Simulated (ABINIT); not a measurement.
# MoPt (P-6m2) in ABINIT: single point with LDA

Aim: the single point of MoPt with LDA.

Everything below comes from runs of ABINIT 10.8.3 (patched build). Logs are shortened: lines on timing, memory, paths and dates and some standing lists are left out, and cuts for length are marked. The log counts tension as positive stress, the text compression.

## Step 1: Starting point

Symmetry: P-6m2, No. 187, hexagonal system. The conventional cell has a = 2.821 Å, b = 2.821 Å, c = 4.527 Å, α = 90.00°, β = 90.00°, γ = 120.00°. Around Pt (site symmetry -6m2) lie 6 Mo at 2.79 Å and 6 Pt at 2.82 Å. Around Mo (site symmetry -6m2) lie 6 Pt at 2.79 Å and 6 Mo at 2.82 Å.

The cell comes from a database or a generator and needn't be the stable form of this composition.

## Step 2: Single point, LDA

run.abi reads:

```
pp_dirpath "./"
pseudos "Pt.upf, Mo.upf"

acell 3*1.0 Angstrom
rprim
     2.8214747274     0.0000000000     0.0000000000
    -1.4107373637     2.4434687900     0.0000000000
     0.0000000000     0.0000000000     4.5270880000
ntypat 2
znucl 78 42
natom 2
typat 1 2
xred
     0.3333333333     0.6666666667     0.5000000000
     0.6666666667     0.3333333333     0.0000000000

ecut 35.0

kptopt 1
ngkpt 8 8 4
nshiftk 1
shiftk 0.0 0.0 0.0

ixc 7

nband 20
occopt 3
tsmear 0.00183747

nstep 100
tolvrs 1.0e-10

iomode 3
prtwf 0
prteig 0
prtebands 0
enunit 1
prtden 1
prtvha 1
prtvclmb 1
prtpot 1
prtelf 1
```

Potentials or basis: PseudoDojo NC SR LDA v0.4.1 standard.

Run with:

```
$ mpirun --bind-to none -np 4 abinit run.abi > log 2>&1
```

run.abo:

```text
.Version 10.8.3 of ABINIT
 Symmetries : space group P-6 m 2 (#187); Bravais hP (primitive hexag.)
================================================================================
 Values of the parameters that define the memory need of the present run
     intxc =       0    ionmov =       0      iscf =       7    lmnmax =       8
     lnmax =       8     mgfft =      48  mpssoang =       4    mqgrid =    3001
     natom =       2  nloc_mem =       1    nspden =       1   nspinor =       1
    nsppol =       1      nsym =      12    n1xccc =    2501    ntypat =       2
    occopt =       3   xclevel =       1
       mpw =        2098          nfft =       43200          nkpt =          30
================================================================================
================================================================================

--------------------------------------------------------------------------------
------------- Echo of variables that govern the present computation ------------
--------------------------------------------------------------------------------
 -outvars: echo values of preprocessed input variables --------
            acell      1.8897261259E+00  1.8897261259E+00  1.8897261259E+00 Bohr
              amu      1.95080000E+02  9.59400000E+01
             ecut      3.50000000E+01 Hartree
           enunit           1
              ixc           7
         kptrlatt        8    0    0      0    8    0      0    0    4
          kptrlen      3.42198259E+01
            natom           2
            nband          20
            ngfft          30      30      48
             nkpt          30
            nstep         100
             nsym          12
           ntypat           2
           occopt           3
        prtebands           0
           prteig           0
           prtelf           1
           prtpot           1
         prtvclmb           1
           prtvha           1
            prtwf           0
            rprim      2.8214747274E+00  0.0000000000E+00  0.0000000000E+00
                      -1.4107373637E+00  2.4434687900E+00  0.0000000000E+00
                       0.0000000000E+00  0.0000000000E+00  4.5270880000E+00
          spgroup         187
           tolvrs      1.00000000E-10
           tsmear      1.83747000E-03 Hartree
            typat      1  2
           xangst     -1.4107380054E-10  1.6289791934E+00  2.2635440000E+00
                       1.4107373636E+00  8.1448959675E-01  0.0000000000E+00
            xcart     -2.6659084655E-10  3.0783245404E+00  4.2774782339E+00
                       2.6659072527E+00  1.5391622703E+00  0.0000000000E+00
             xred      3.3333333330E-01  6.6666666670E-01  5.0000000000E-01
                       6.6666666663E-01  3.3333333337E-01  0.0000000000E+00
            znucl       78.00000   42.00000

================================================================================

 chkinp: Checking input parameters for consistency.

================================================================================
== DATASET  1 ==================================================================

--- !DatasetInfo
iteration_state: {dtset: 1, }
dimensions: {natom: 2, nkpt: 30, mband: 20, nsppol: 1, nspinor: 1, nspden: 1, mpw: 2098, }
cutoff_energies: {ecut:  35.0, pawecutdg:  -1.0, }
electrons: {nelect:   3.20000000E+01, charge:   0.00000000E+00, occopt:   3.00000000E+00, tsmear:   1.83747000E-03, }
meta: {optdriver: 0, ionmov: 0, optcell: 0, iscf: 7, paral_kgb: 0, }
...

 Exchange-correlation functional for the present dataset will be:
  LDA: Perdew-Wang 92 LSD fit to Ceperley-Alder data - ixc=7
  J.P.Perdew and Y.Wang, PRB 45, 13244 (1992)

 Real(R)+Recip(G) space primitive vectors, cartesian coordinates (Bohr,Bohr^-1):
 R(1)=  5.3318145  0.0000000  0.0000000  G(1)=  0.1875534  0.1082840  0.0000000
 R(2)= -2.6659073  4.6174868  0.0000000  G(2)=  0.0000000  0.2165680  0.0000000
 R(3)=  0.0000000  0.0000000  8.5549565  G(3)=  0.0000000  0.0000000  0.1168913
 Unit cell volume ucvol=  2.1061946E+02 bohr^3
 Angles (23,13,12)=  9.00000000E+01  9.00000000E+01  1.20000000E+02 degrees

 getcut: wavevector=  0.0000  0.0000  0.0000  ngfft=  30  30  48
         ecut(hartree)=     35.000   => boxcut(ratio)=   2.10680

--- Pseudopotential description ------------------------------------------------
- pspini: atom type   1  psp file is ./Pt.upf
12 -1012 3 -1 1340                            pspcod,pspxc,lmax,lloc,mmax
     nproj     2     2     2     2

- pspini: atom type   2  psp file is ./Mo.upf
12 -1012 2 -1 1602                            pspcod,pspxc,lmax,lloc,mmax
     nproj     2     2     2     0

   1.35698210E+03                                ecore*ucvol(ha*bohr**3)
--------------------------------------------------------------------------------

================================================================================

--- !BeginCycle
iteration_state: {dtset: 1, }
solver: {iscf: 7, nstep: 100, nline: 4, wfoptalg: 0, }
tolerances: {tolvrs: 1.00E-10, }
...

     iter   Etot(hartree)      deltaE(h)  residm     vres2
 ETOT  1  -200.75131680194    -2.008E+02 3.756E-01 1.062E+03
 ETOT  2  -200.37588389518     3.754E-01 5.669E-02 5.631E+03
 ETOT  3  -201.06055818048    -6.847E-01 1.164E-02 2.170E+01
 ETOT  4  -201.06502308149    -4.465E-03 2.693E-03 1.701E+01
 ETOT  5  -201.06692574005    -1.903E-03 9.043E-04 8.984E-02
 ETOT  6  -201.06693240224    -6.662E-06 5.539E-04 7.804E-02
 ETOT  7  -201.06694143154    -9.029E-06 1.718E-04 1.871E-03
 ETOT  8  -201.06694165228    -2.207E-07 3.146E-04 7.373E-06
 ETOT  9  -201.06694165333    -1.057E-09 1.105E-04 1.256E-08
 ETOT 10  -201.06694165334    -3.126E-12 2.059E-04 1.133E-08
 ETOT 11  -201.06694165334    -1.990E-13 7.306E-05 3.906E-11

 At SCF step   11       vres2   =  3.91E-11 < tolvrs=  1.00E-10 =>converged.

 Compute ELF
--------------------------------------------------------------------------------

 Compute kinetic energy density

 Compute gradient of the electron density
 Electron Localization Function (ELF) [min:0;max:1]
)     Maximum=    8.5084E-01  at reduced coord.    0.6667    0.3333    0.8750
)     Minimum=    4.3762E-08  at reduced coord.    0.6667    0.3333    0.0000
   Integrated=    7.2189E+01

--------------------------------------------------------------------------------
 End of ELF section

 Cartesian components of stress tensor (hartree/bohr^3)
  sigma(1 1)=  6.50222813E-04  sigma(3 2)=  0.00000000E+00
  sigma(2 2)=  6.50222815E-04  sigma(3 1)=  0.00000000E+00
  sigma(3 3)=  4.92055395E-04  sigma(2 1)=  0.00000000E+00

--- !ResultsGS
iteration_state: {dtset: 1, }
comment   : Summary of ground state results
lattice_vectors:
- [  5.3318145,   0.0000000,   0.0000000, ]
- [ -2.6659073,   4.6174868,   0.0000000, ]
- [  0.0000000,   0.0000000,   8.5549565, ]
lattice_lengths: [   5.33181,    5.33181,    8.55496, ]
lattice_angles: [ 90.000,  90.000, 120.000, ] # degrees, (23, 13, 12)
lattice_volume:   2.1061946E+02
convergence: {deltae: -1.990E-13, res2:  3.906E-11, residm:  7.306E-05, diffor: null, }
etotal    :  -2.01066942E+02
entropy   :   0.00000000E+00
fermie    :   6.05959953E-01
cartesian_stress_tensor: # hartree/bohr^3
- [  6.50222813E-04,   0.00000000E+00,   0.00000000E+00, ]
- [  0.00000000E+00,   6.50222815E-04,   0.00000000E+00, ]
- [  0.00000000E+00,   0.00000000E+00,   4.92055395E-04, ]
pressure_GPa:  -1.7579E+01
xred      :
- [  3.3333E-01,   6.6667E-01,   5.0000E-01, Pt]
- [  6.6667E-01,   3.3333E-01,   0.0000E+00, Mo]
cartesian_forces: # hartree/bohr
- [  2.58567576E-26,  -1.49284060E-26,  -0.00000000E+00, ]
- [ -2.58567576E-26,   1.49284060E-26,  -0.00000000E+00, ]
force_length_stats: {min:   2.98568120E-26, max:   2.98568120E-26, mean:   2.98568120E-26, }
...

 Integrated electronic density in atomic spheres:
 ------------------------------------------------
 Atom  Sphere_radius  Integrated_density
    1        2.00000         14.43243506
    2        2.00000         10.46772134
================================================================================

 ----iterations are completed or convergence reached----

 Mean square residual over all n,k,spin=   20.431E-08; max=  73.057E-06
 reduced coordinates (array xred) for    2 atoms
       0.333333333300      0.666666666700      0.500000000000
       0.666666666633      0.333333333367      0.000000000000
 rms dE/dt=  1.5919E-25; max dE/dt=  2.7573E-25; dE/dt below (all hartree)
    1      -0.000000000000      0.000000000000      0.000000000000
    2       0.000000000000      0.000000000000      0.000000000000

 cartesian coordinates (angstrom) at end:
    1     -0.00000000014107     1.62897919341478     2.26354400000000
    2      1.41073736355893     0.81448959674811     0.00000000000000

 cartesian forces (hartree/bohr) at end:
    1      0.00000000000000    -0.00000000000000    -0.00000000000000
    2     -0.00000000000000     0.00000000000000    -0.00000000000000
 frms,max,avg= 1.7237838E-26 2.5856758E-26   0.000E+00  0.000E+00  0.000E+00 h/b

 cartesian forces (eV/Angstrom) at end:
    1      0.00000000000000    -0.00000000000000    -0.00000000000000
    2     -0.00000000000000     0.00000000000000    -0.00000000000000
 frms,max,avg= 8.8640529E-25 1.3296079E-24   0.000E+00  0.000E+00  0.000E+00 e/A
 length scales=  1.889726125908  1.889726125908  1.889726125908 bohr
              =  1.000000000000  1.000000000000  1.000000000000 angstroms
 Fermi (or HOMO) energy (eV) =  16.48901   Average Vxc (eV)= -14.24584
 Eigenvalues (   eV  ) for nkpt=  30  k points:
 kpt#   1, nband= 20, wtk=  0.00391, kpt=  0.0000  0.0000  0.0000 (reduced coord)
 -82.86699  -44.55577  -37.00858  -36.69521  -36.69521  -18.81024  -18.05160  -18.05160
   7.07629   10.05099   12.56122   12.56122   13.95719   13.98827   13.98827   15.77856
  15.77856   16.68617   18.51141   18.51141
 prteigrs : prtvol=0 or 1, do not print more k-points.

--- !EnergyTerms
iteration_state     : {dtset: 1, }
comment             : Components of total free energy in Hartree
kinetic             :  5.93783878419705E+01
hartree             :  2.97327432293675E+01
xc                  : -3.38897368207045E+01
Ewald energy        : -1.57525655837339E+02
psp_core            :  6.44281437751573E+00
local_psp           : -1.21655632076726E+02
non_local_psp       :  1.64510672597504E+01
internal            : -2.01066012026165E+02
'-kT*entropy'       : -9.29627172566253E-04
total_energy        : -2.01066941653338E+02
total_energy_eV     : -5.47131021062711E+03
band_energy         : -1.40703253083920E+01
...

 Cartesian components of stress tensor (hartree/bohr^3)
  sigma(1 1)=  6.50222813E-04  sigma(3 2)=  0.00000000E+00
  sigma(2 2)=  6.50222815E-04  sigma(3 1)=  0.00000000E+00
  sigma(3 3)=  4.92055395E-04  sigma(2 1)=  0.00000000E+00

-Cartesian components of stress tensor (GPa)         [Pressure= -1.7579E+01 GPa]
- sigma(1 1)=  1.91302156E+01  sigma(3 2)=  0.00000000E+00
- sigma(2 2)=  1.91302157E+01  sigma(3 1)=  0.00000000E+00
- sigma(3 3)=  1.44767695E+01  sigma(2 1)=  0.00000000E+00

== END DATASET(S) ==============================================================
================================================================================

 -outvars: echo values of variables after computation  --------
            acell      1.8897261259E+00  1.8897261259E+00  1.8897261259E+00 Bohr
           etotal     -2.0106694165E+02
            fcart      2.5856757633E-26 -1.4928405980E-26 -0.0000000000E+00
                      -2.5856757633E-26  1.4928405980E-26 -0.0000000000E+00
            rprim      2.8214747274E+00  0.0000000000E+00  0.0000000000E+00
                      -1.4107373637E+00  2.4434687900E+00  0.0000000000E+00
                       0.0000000000E+00  0.0000000000E+00  4.5270880000E+00
           strten      6.5022281289E-04  6.5022281453E-04  4.9205539479E-04
                       0.0000000000E+00  0.0000000000E+00  0.0000000000E+00
           xangst     -1.4107380054E-10  1.6289791934E+00  2.2635440000E+00
                       1.4107373636E+00  8.1448959675E-01  0.0000000000E+00
             xred      3.3333333330E-01  6.6666666670E-01  5.0000000000E-01
                       6.6666666663E-01  3.3333333337E-01  0.0000000000E+00
 Calculation completed.
```

Wall time 37 s (4 MPI ranks of Intel Xeon at 2.50GHz (Skylake/Cascade Lake), shared host); peak memory 0.24 GiB.

Results:

```yaml
Free_energy: -5471.3102 eV
Band_gap_on_the_k_mesh: none (metal or under the smearing width)
Valence_electrons_inside_the_program's_atomic_spheres: Pt 14.43; Mo 10.47
```

Levels at points of the mesh, in eV from the Fermi level:
```
           k point  band 12  band 13  band 14  band 15  band 16  band 17  band 18  band 19  band 20
(0.00, 0.00, 0.00)    -3.93    -2.53    -2.50    -2.50    -0.71    -0.71     0.20     2.02     2.02
(0.50, 0.00, 0.00)    -3.65    -2.57    -2.20    -1.60    -0.59     2.25     2.62     3.82     5.54
(0.00, 0.00, 0.50)    -4.06    -4.06    -2.76    -2.76    -2.16     0.03     0.03     1.94     1.94
(0.50, 0.00, 0.50)    -3.78    -2.88    -0.96    -0.66     0.54     0.93     1.67     3.57     3.83
```

Caveat: the cutoff is too short for stress, so the log's stress isn't used.
